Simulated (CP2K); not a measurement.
**HfTe2 in CP2K: the effect of Hubbard term**

Crystal: HfTe2.

```
CELL_PARAMETERS angstrom
3.99240 0.00000 0.00000
-1.99620 3.45752 0.00000
0.00000 0.00000 7.03236
ATOMIC_POSITIONS crystal
Hf 0.00000 0.00000 0.00000
Te 0.66667 0.33333 0.75270
Te 0.33333 0.66667 0.24730
```

The cell is a database's computed one.

Alike in all runs:

- Program: CP2K 2026.2
- Task: single point
- Functional: PBE
- Potentials or basis: GTH_POTENTIALS Hf GTH-PBE-q12, Te GTH-PBE-q6; DZVP-MOLOPT-SR-GTH basis
- Density cutoff: 6123 eV
- k mesh: 6 × 6 × 3
- Occupations: fermi-dirac, width 0.05 eV
- Spin: no spin polarisation
- SCF solver: diagonalisation with k points
- Quickstep method: GPW
- EPS_DEFAULT: 1.0E-9
- EPS_SCF: 1.0E-6
- MAX_SCF: 100
- SCF_GUESS: ATOMIC
- k points reduced by the point group: yes
- Mesh centred on Gamma: yes

| Hubbard term | gap on the mesh (eV) | largest force (eV/Å) |
| --- | --- | --- |
| none | none | 0.27 |
| Hf d U = 2.0 eV | 0.09 | 0.31 |
| Hf d U = 4.0 eV | ? | ? |
| Hf d U = 6.0 eV | 0.63 | 0.46 |
| Hf d U = 8.0 eV | 0.86 | 0.54 |

Task: What does the run with Hubbard term Hf d U = 4.0 eV give?

Result: gap on the mesh 0.36 eV; largest force 0.38 eV/Å.

Worked out: A parabola through the other rows of the largest force, of slope 0.0345 eV/Å per eV there, gives 0.38 eV/Å, against the run's 0.38.

Caveats: the basis of atomic orbitals isn't converged, which shifts pressures, moduli and gaps; this program's U acts on Mulliken populations of all basis functions of the shell, so it isn't the U of plane-wave codes (some runs); energies scatter by some meV and the pressure isn't listed (some runs); spin-orbit coupling is left out, which moves the levels of the heavy elements (some runs); an odd mesh through Γ misses points on the zone boundary, where band edges often lie (some runs).

A gap of «none» marks a metal or a gap under the smearing width.

Wall-clock times with 3 atoms in the input: PBE single point, 21 s; PBE+U single point (4 runs), 24 to 27 s each. They ran on one thread of Intel Xeon 6975P-C (Granite Rapids). Launch command: `OMP_NUM_THREADS=1 cp2k.psmp -i hfte2_scf.inp -o hfte2_scf.out`. This isn't a like-for-like benchmark. The hosts were shared with other jobs, which can slow a run.
